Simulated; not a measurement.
# Calculated ¹¹⁹Sn Mössbauer parameters for Rb2Si3SnO9

Cell: a refined structure from the COD, its atoms then relaxed with PBE in this cell.

```
CELL_PARAMETERS angstrom
6.94300 0.00000 0.00000
-3.47150 6.01281 0.00000
0.00000 0.00000 10.04000
ATOMIC_POSITIONS crystal
Rb 0.33333 0.66667 0.05795
Rb 0.66667 0.33333 0.55795
Rb 0.66667 0.33333 0.94205
Rb 0.33333 0.66667 0.44205
Si 0.38281 0.25188 0.25000
Si 0.13093 0.38281 0.75000
Si 0.74812 0.13093 0.25000
Si 0.61719 0.74812 0.75000
Si 0.86907 0.61719 0.25000
Si 0.25188 0.86907 0.75000
Sn 0.00000 0.00000 0.00000
Sn 0.00000 0.00000 0.50000
O 0.48816 0.08476 0.25000
O 0.40340 0.48816 0.75000
O 0.91524 0.40340 0.25000
O 0.51184 0.91524 0.75000
O 0.59660 0.51184 0.25000
O 0.08476 0.59660 0.75000
O 0.25509 0.23374 0.11307
O 0.02135 0.25509 0.61307
O 0.76626 0.02135 0.11307
O 0.74491 0.76626 0.61307
O 0.97865 0.74491 0.11307
O 0.23374 0.97865 0.61307
O 0.74491 0.76626 0.88693
O 0.97865 0.74491 0.38693
O 0.23374 0.97865 0.88693
O 0.25509 0.23374 0.38693
O 0.02135 0.25509 0.88693
O 0.76626 0.02135 0.38693
```

Atom numbers follow the list; atoms alike are taken as one site, whose name carries the number of the first.

All values are calculated (DFT, PBE, plane waves and PAW, scalar-relativistic, 420 eV cutoff, Γ-centred 4×4×3 k-points, Fermi–Dirac smearing 0.02 eV), not measured.

Isomer shifts (against SnO₂) follow from the electron density at the nucleus, δ = α(ρ − ρ₀), with α = 0.099 mm s⁻¹ a₀³ and ρ₀ = 183191.44 a₀⁻³ from a line fitted to 8 measured compounds at this level of theory (rms miss 0.12 mm/s). ΔE_Q = ½eQV_zz(1 + η²/3)^½ with Q = -0.132 b for the 23.9 keV state.

(1) Give the isomer shift and quadrupole splitting of each Sn site.

## Answers

(1) 

```tsv
site	atoms	first shell	ρ − ρ₀ (a₀⁻³)	δ (mm/s)	ΔE_Q (mm/s)	η
Sn	11, 12	6 O at 2.05 Å	-2.9	-0.29	0.13	0.00
```

The shift of Sn is typical of Sn(IV) in an ionic setting.

At this cell the principal stresses reach 5 GPa in size with PBE, which can matter for small gradients. Without spin–orbit coupling (the program notes it for Sn) the gradients can shift by some per cent, and by up to a factor of two, as the program warns.

The run behind this (30 atoms in its input) took 1.9 min of wall time on one thread of Arm Neoverse V2. Command: `dft run input.yaml --threads 1 --pin off --max-ram 3072MiB --backend cpu --events-out ev --progress --plain --runs-dir out`. The host was shared, so the time is rough. The program was a development build.
